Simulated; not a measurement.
This script for a single point of InAs, space group Cmcm with the program through its Python package holds a mistake.

Script `scf_inas.py`:
```python
'''SCF run for InAs.'''

import dft as az
from ase import Atoms
import matplotlib.pyplot as plt
import numpy as np
from pymatgen.core import Structure
from scipy.ndimage import map_coordinates


def main() -> None:
    atoms = Atoms(
        ['In', 'In', 'In', 'In', 'In', 'In', 'As', 'As', 'As', 'As', 'As', 'As'],
        scaled_positions=[
            [0.586514, 0.413486, 0.590282],
            [0.046828, 0.953172, 0.25],
            [0.586514, 0.413486, 0.909718],
            [0.953172, 0.046828, 0.75],
            [0.413486, 0.586514, 0.090282],
            [0.413486, 0.586514, 0.409718],
            [0.076098, 0.923902, 0.569551],
            [0.442739, 0.557261, 0.75],
            [0.923902, 0.076098, 0.430449],
            [0.557261, 0.442739, 0.25],
            [0.923902, 0.076098, 0.069551],
            [0.076098, 0.923902, 0.930449],
        ],
        cell=[
            [2.863424, -2.986467, 0.0],
            [2.863424, 2.986467, 0.0],
            [0.0, 0.0, 16.95044],
        ],
        pbc=True,
    )
    xtal = az.Crystal.from_ase(atoms)

    # functional, basis and sampling
    calculation = (
        xtal.calculation()
        .occupations('Fixed')
        .kpoints(mesh=(5, 5, 2))  # sampling of the Brillouin zone
        .pseudopotentials('paw')
        .functional('pbesol')
        .density()  # keep the density on its grid
        .electric_field_gradient()
        .density_of_states(energy_step=0.2, nscf_kmesh_spacing=0.2)
        .band_table()
    )
    done = calculation.run(threads=1, backend='cpu')
    data = done.report

    energy = data['free_energy_ev']
    print('InAs: {:.6f} eV = {:.6f} Ry = {:.6f} Ha'.format(energy, energy / 13.605693, energy / 27.211386))
    print('Fermi level {:.4f} eV, {} k-points, {} symmetry operations'.format(data['fermi_energy_ev'], data['n_kpoints'], data['n_symmetry_ops']))

    final = Structure(done.lattice.cell_ang, [s.symbol for s in done.lattice.sites], [s.position_frac for s in done.lattice.sites])
    # the grid holds the pseudo-density, which differs from the true one inside the cores
    rho = done.density()
    total = sum(channel.density_e_per_ang3 for channel in rho.channels[:2])
    grid_cell = np.asarray(rho.fft_grid_basis) @ done.lattice.cell_ang
    partner = min(final.get_neighbors(final[0], 5.0), key=lambda n: n.nn_distance)
    line = np.linspace(final[0].coords, partner.coords, 11)
    points = (line @ np.linalg.inv(grid_cell)) * rho.dims
    values = map_coordinates(total, points.T, order=3, mode='grid-wrap')
    print(f'from {final[0].specie} to {partner.specie}, {partner.nn_distance:.3f} A')
    for t, value in zip(np.linspace(0, partner.nn_distance, 11), values):
        print(f'{t:7.3f} A  {value:9.4f} e/A^3')

    field = sum(channel.density_e_per_ang3 for channel in done.density().channels[:2])
    fig, ax = plt.subplots(figsize=(4, 3.4))
    shown = ax.imshow(np.log10(np.clip(field[:, :, 0].T, 1e-3, None)), origin='lower', extent=(0, 1, 0, 1))
    fig.colorbar(shown, label='log10 density (e/A^3)')
    ax.set(xlabel='fraction of grid vector 1', ylabel='fraction of grid vector 2')
    fig.savefig('density_plane.png', dpi=100)
    print(f'plane through the origin: {field[:, :, 0].min():.4f} to {field[:, :, 0].max():.4f} e/A^3')

    for row in data['efg']:
        print({k: round(v, 4) if isinstance(v, float) else v for k, v in row.items() if not isinstance(v, (list, dict))})

    dos = done.density_of_states()
    energy = np.asarray(dos.energies_ev) - dos.fermi_ev
    top = min(levels[-1] for levels in data['eigenvalues_ev']) - dos.fermi_ev  # the computed bands end here
    total = np.asarray(dos.spin_summed_g_bin_mean_per_ev)
    print('E - E_F (eV)   states/eV')
    for e in np.arange(-8, min(6, top), 1.0):
        print(f'{e:8.1f} {np.interp(e, energy, total):12.3f}')


if __name__ == '__main__':
    main()
```

```console
$ python scf_inas.py
DeckWarning: basis.ecutwfc = 420 eV, auto-derived from the records' recommended cutoffs: set by In (normal level)
DeckWarning: In: output.efg is read without spin–orbit coupling, which moves field gradients at and beside such atoms by some per cent and up to a factor of two; PAW files take it under magnetization.noncollinear and magnetization.spin_orbit
RunWarning: iter 1: σ=0 fill of 84 bands saw a band overlap (occupied 10.8974 eV > unoccupied 8.1037 eV) — on an unconverged iterate often a transient of an unconverged empty band; one that stands at the close is told there (band_overlap_at_count); if the run fails to converge, the spectrum is likely genuinely metallic at σ=0 — use a smearing of finite width or the tetrahedron method (which not every kind of run takes: see the entry of scf.occupations.method in the input reference), with at [...]
RunWarning: the bands overlap at the fill by count (84 filled at each k-point of a channel): the highest filled level, 10.886030 eV at k-index 6, stands 2.8137 eV over the lowest empty one, 8.072346 eV at k-index 16, so that a fill of the lowest levels lies lower and no gap is reported. A metal, or a carrier in a host's bands, wants a smearing of finite width or the tetrahedron method (`scf.occupations.method`). A defect's level that its images broaden is meant whole, and this fill is then the [...]
RunWarning: the bands of the NSCF analysis pass on 42 k-points overlap at the fill by count (84 filled at each k-point of a channel): the highest filled level, 10.827555 eV at k-index 9, stands 3.1030 eV over the lowest empty one, 7.724570 eV at k-index 40, so that a fill of the lowest levels lies lower and no gap is reported. A metal, or a carrier in a host's bands, wants a smearing of finite width or the tetrahedron method (`scf.occupations.method`). A defect's level that its images broaden [...]
InAs: -62029.166088 eV = -4559.059659 Ry = -2279.529829 Ha
Fermi level 10.8860 eV, 18 k-points, 8 symmetry operations
from In to As, 2.840 A
  0.000 A    12.9880 e/A^3
  0.284 A     9.3543 e/A^3
  0.568 A     3.7788 e/A^3
  0.852 A     0.9771 e/A^3
  1.136 A     0.3496 e/A^3
  1.420 A     0.2757 e/A^3
  1.704 A     0.3838 e/A^3
  1.988 A     0.7715 e/A^3
  2.272 A     3.9179 e/A^3
  2.556 A    19.0056 e/A^3
  2.840 A    33.7915 e/A^3
plane through the origin: 0.0470 to 0.4633 e/A^3
{'site': 1, 'element': 'In', 'v_zz_1e21_v_m2': -3.9805, 'eta': 0.1195, 'by_run_symmetry': 'allowed', 'electrostatic_potential_v': -7938.6904}
{'site': 2, 'element': 'In', 'v_zz_1e21_v_m2': 7.7421, 'eta': 0.7086, 'by_run_symmetry': 'allowed', 'electrostatic_potential_v': -7938.5529}
{'site': 3, 'element': 'In', 'v_zz_1e21_v_m2': -3.9805, 'eta': 0.1195, 'by_run_symmetry': 'allowed', 'electrostatic_potential_v': -7938.6904}
{'site': 4, 'element': 'In', 'v_zz_1e21_v_m2': 7.7421, 'eta': 0.7086, 'by_run_symmetry': 'allowed', 'electrostatic_potential_v': -7938.5529}
{'site': 5, 'element': 'In', 'v_zz_1e21_v_m2': -3.9805, 'eta': 0.1195, 'by_run_symmetry': 'allowed', 'electrostatic_potential_v': -7938.6904}
{'site': 6, 'element': 'In', 'v_zz_1e21_v_m2': -3.9805, 'eta': 0.1195, 'by_run_symmetry': 'allowed', 'electrostatic_potential_v': -7938.6904}
{'site': 7, 'element': 'As', 'v_zz_1e21_v_m2': 11.2074, 'eta': 0.9777, 'by_run_symmetry': 'allowed', 'electrostatic_potential_v': -4516.5273}
{'site': 8, 'element': 'As', 'v_zz_1e21_v_m2': 4.0209, 'eta': 0.8982, 'by_run_symmetry': 'allowed', 'electrostatic_potential_v': -4516.6595}
{'site': 9, 'element': 'As', 'v_zz_1e21_v_m2': 11.2074, 'eta': 0.9777, 'by_run_symmetry': 'allowed', 'electrostatic_potential_v': -4516.5273}
{'site': 10, 'element': 'As', 'v_zz_1e21_v_m2': 4.0209, 'eta': 0.8982, 'by_run_symmetry': 'allowed', 'electrostatic_potential_v': -4516.6595}
{'site': 11, 'element': 'As', 'v_zz_1e21_v_m2': 11.2074, 'eta': 0.9777, 'by_run_symmetry': 'allowed', 'electrostatic_potential_v': -4516.5273}
{'site': 12, 'element': 'As', 'v_zz_1e21_v_m2': 11.2074, 'eta': 0.9777, 'by_run_symmetry': 'allowed', 'electrostatic_potential_v': -4516.5273}
E - E_F (eV)   states/eV
    -8.0        1.426
    -7.0        4.958
    -6.0        4.688
    -5.0        3.440
    -4.0        5.895
    -3.0        7.648
    -2.0        6.531
    -1.0        3.944
     0.0        5.294
     1.0        4.531
     2.0        6.130
     3.0        7.879
```
(Warnings from the package without file and line, shortened.)

The script ran to its end, but the result can't be trusted. Why?

The fault: fixed occupations, though the bands overlap at this level of theory. The change:

```diff
--- before
+++ after
@@ -39,3 +39,3 @@
         xtal.calculation()
-        .occupations('Fixed')
+        .occupations('fermi_dirac', width=0.1)
         .kpoints(mesh=(5, 5, 2))  # sampling of the Brillouin zone
```

After the fix:

```console
$ python scf_inas.py
DeckWarning: basis.ecutwfc = 420 eV, auto-derived from the records' recommended cutoffs: set by In (normal level)
DeckWarning: In: output.efg is read without spin–orbit coupling, which moves field gradients at and beside such atoms by some per cent and up to a factor of two; PAW files take it under magnetization.noncollinear and magnetization.spin_orbit
InAs: -62031.044497 eV = -4559.197719 Ry = -2279.598860 Ha
Fermi level 9.7725 eV, 18 k-points, 8 symmetry operations
from In to As, 2.840 A
  0.000 A    12.9825 e/A^3
  0.284 A     9.3540 e/A^3
  0.568 A     3.7813 e/A^3
  0.852 A     0.9776 e/A^3
  1.136 A     0.3505 e/A^3
  1.420 A     0.2786 e/A^3
  1.704 A     0.3900 e/A^3
  1.988 A     0.7800 e/A^3
  2.272 A     3.9205 e/A^3
  2.556 A    19.0055 e/A^3
  2.840 A    33.8031 e/A^3
plane through the origin: 0.0465 to 0.4721 e/A^3
{'site': 1, 'element': 'In', 'v_zz_1e21_v_m2': -3.7161, 'eta': 0.5742, 'by_run_symmetry': 'allowed', 'electrostatic_potential_v': -7938.7245}
{'site': 2, 'element': 'In', 'v_zz_1e21_v_m2': 10.8927, 'eta': 0.5456, 'by_run_symmetry': 'allowed', 'electrostatic_potential_v': -7938.6189}
{'site': 3, 'element': 'In', 'v_zz_1e21_v_m2': -3.7161, 'eta': 0.5742, 'by_run_symmetry': 'allowed', 'electrostatic_potential_v': -7938.7245}
{'site': 4, 'element': 'In', 'v_zz_1e21_v_m2': 10.8927, 'eta': 0.5456, 'by_run_symmetry': 'allowed', 'electrostatic_potential_v': -7938.6189}
{'site': 5, 'element': 'In', 'v_zz_1e21_v_m2': -3.7161, 'eta': 0.5742, 'by_run_symmetry': 'allowed', 'electrostatic_potential_v': -7938.7245}
{'site': 6, 'element': 'In', 'v_zz_1e21_v_m2': -3.7161, 'eta': 0.5742, 'by_run_symmetry': 'allowed', 'electrostatic_potential_v': -7938.7245}
{'site': 7, 'element': 'As', 'v_zz_1e21_v_m2': 9.8565, 'eta': 0.4464, 'by_run_symmetry': 'allowed', 'electrostatic_potential_v': -4516.4119}
{'site': 8, 'element': 'As', 'v_zz_1e21_v_m2': 1.9908, 'eta': 0.0411, 'by_run_symmetry': 'allowed', 'electrostatic_potential_v': -4516.6901}
{'site': 9, 'element': 'As', 'v_zz_1e21_v_m2': 9.8565, 'eta': 0.4464, 'by_run_symmetry': 'allowed', 'electrostatic_potential_v': -4516.4119}
{'site': 10, 'element': 'As', 'v_zz_1e21_v_m2': 1.9908, 'eta': 0.0411, 'by_run_symmetry': 'allowed', 'electrostatic_potential_v': -4516.6901}
{'site': 11, 'element': 'As', 'v_zz_1e21_v_m2': 9.8565, 'eta': 0.4464, 'by_run_symmetry': 'allowed', 'electrostatic_potential_v': -4516.4119}
{'site': 12, 'element': 'As', 'v_zz_1e21_v_m2': 9.8565, 'eta': 0.4464, 'by_run_symmetry': 'allowed', 'electrostatic_potential_v': -4516.4119}
E - E_F (eV)   states/eV
    -8.0        0.000
    -7.0        1.240
    -6.0        4.853
    -5.0        4.825
    -4.0        3.571
    -3.0        5.905
    -2.0        7.497
    -1.0        6.333
     0.0        3.898
     1.0        5.161
     2.0        4.524
     3.0        6.350
     4.0        7.721
```
(Warnings from the package without file and line.)

Total energies depend on the potentials; only differences at equal settings carry meaning. A total without «per atom» is that of the cell as typed. Only differences from the Fermi energy are physical; the zero of the scale is a convention. Densities and potentials on the grid are those of the valence electrons, and inside the cores they hang on the potentials used. The structure comes from a database of computed cells and needn't be a stable or known phase. The computed bands are complete only to about 4.3 eV above the Fermi level; beyond that the density of states is undercounted. Run time: 46 s on 1 thread of Intel(R) Xeon(R) 6975P-C (Granite Rapids) (shared host), peak memory 1 GiB.

(Lines on the test bed's own set-up are left out of the output.)
